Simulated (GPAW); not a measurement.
The system is SiO2.

```
Si O
1.0
     3.97557    2.29530    2.61654
    -3.97557    2.29530    2.61654
     0.00000   -4.59060    2.61654
Si O
3 6
Direct
  0.28433 0.50000 0.71567
  0.50000 0.71567 0.28433
  0.71567 0.28433 0.50000
  0.33352 0.66648 0.00000
  0.66648 0.00000 0.33352
  0.00000 0.33352 0.66648
  0.69051 0.50000 0.30949
  0.50000 0.30949 0.69051
  0.30949 0.69051 0.50000
```

The cell comes from a database or a generator and needn't be the stable form of this composition.

| Item | Value |
| --- | --- |
| Program | GPAW 26.7.0 |
| Task | relaxation of cell and atoms |
| Functional | PBE |
| Dispersion | D3M(BJ) |
| Potentials or basis | GPAW PAW data sets (gpaw-data 1.2.1) |
| Cutoff | 800 eV |
| Basis | pw |
| k mesh | 3 × 3 × 3 |
| Occupations | fermi-dirac, width 0.05 eV |
| Spin | no spin polarisation |

At the start: pressure 5.0 GPa; volume 15.92 Å³/atom.

Task: How do energy, volume and symmetry change on relaxing?

Result: Over 13 steps the energy falls by 10.4 meV/atom and the volume is 16.16 Å³/atom (+1.5 %); space group R32 (No. 155, to 0.05 Å).

The path:
| step | energy change (eV) | largest force (eV/Å) | pressure (GPa) | volume (Å³) |
| --- | --- | --- | --- | --- |
| 1 | 0.0000 | 0.7156 | 5.01 | 143.26 |
| 2 | -0.0405 | 0.5041 | 3.86 | 143.60 |
| 3 | -0.0850 | 0.1256 | 0.95 | 144.52 |
| 4 | -0.0869 | 0.1095 | 0.69 | 144.65 |
| 5 | -0.0910 | 0.1027 | 0.11 | 145.01 |
| 6 | -0.0923 | 0.0533 | 0.00 | 145.15 |
| 7 | -0.0927 | 0.0212 | 0.04 | 145.19 |
| 8 | -0.0928 | 0.0211 | 0.08 | 145.20 |
| 9 | -0.0931 | 0.0361 | 0.12 | 145.22 |
| 10 | -0.0934 | 0.0554 | 0.12 | 145.28 |
| 11 | -0.0938 | 0.0493 | 0.03 | 145.39 |
| 12 | -0.0940 | 0.0211 | -0.07 | 145.45 |
| 13 | -0.0940 | 0.0084 | -0.12 | 145.46 |

Final structure:
```
Si O
1.0
     3.98717    2.30200    2.64130
    -3.98717    2.30200    2.64130
     0.00000   -4.60399    2.64130
Si O
3 6
Cartesian
  -0.8616 -1.4923 3.9619
  -0.8616 1.4923 3.9619
  1.7232 0.0000 3.9619
  -1.3635 2.3020 2.6413
  2.6753 0.0298 2.6413
  -1.3119 -2.3318 2.6413
  0.7740 1.3406 3.9619
  0.7740 -1.3406 3.9619
  -1.5480 0.0000 3.9619
```

Caveat: the k mesh is coarse; the real-space grid changes only in steps as the cell moves.

Timing: a run of the GPAW calculation behind this (9 atoms in its input) needed 8.8 min of wall time on one thread of Arm Neoverse V1. The host was shared with other jobs, which can slow a run.
